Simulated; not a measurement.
**Strain response of BeCo**

All numbers below come from DFT PBE, scalar-relativistic, plane waves, PAW. Settings: 420 eV cutoff, 16×16×16 k-mesh, Gaussian smearing of 0.10 eV, collinear spin.

Starting point, cell and atoms relaxed:

```xyz
2
Lattice="2.5928 0.0000 0.0000 0.0000 2.5928 0.0000 0.0000 0.0000 2.5928" Properties=species:S:1:pos:R:3 pbc="T T T"
Be    0.0000    0.0000    0.0000
Co    1.2964    1.2964    1.2964
```

Deformation: uniaxial strain along a, with the lengths of b and c and the atoms relaxed and the angles held, all within the symmetry that the strain leaves. Energies are extrapolated to zero smearing.

```csv
strain (%),ΔE (meV/atom),a (Å),b (Å),c (Å),moment (μB/cell)
-3.0,6.1,2.515,2.618,2.618,0.40
-2.0,2.6,2.541,2.609,2.609,0.40
-1.0,0.6,2.567,2.601,2.601,0.40
+0.0,0.0,2.593,2.593,2.593,0.40
+1.0,0.6,2.619,2.585,2.585,0.40
+2.0,2.3,2.645,2.577,2.577,0.41
+3.0,5.1,2.671,2.570,2.570,0.41
```

What stiffness (1/V) d²E/dε² at zero strain does a cubic fit over all points give?

A cubic fit gives (1/V) d²E/dε² = 229 GPa at zero strain (Young's modulus along this axis, angles held).

How does the free axis b answer a small strain?

Between the innermost points its strain is -0.31 times the applied one.

Wall-clock times with 2 atoms in the input, where recorded: PBE single point, 10 s; PBE cell relaxation (6 runs), 78 to 85 s each. They ran on one thread (processor not recorded). The times give a sense of scale, and aren't a controlled comparison. The program was a development build.
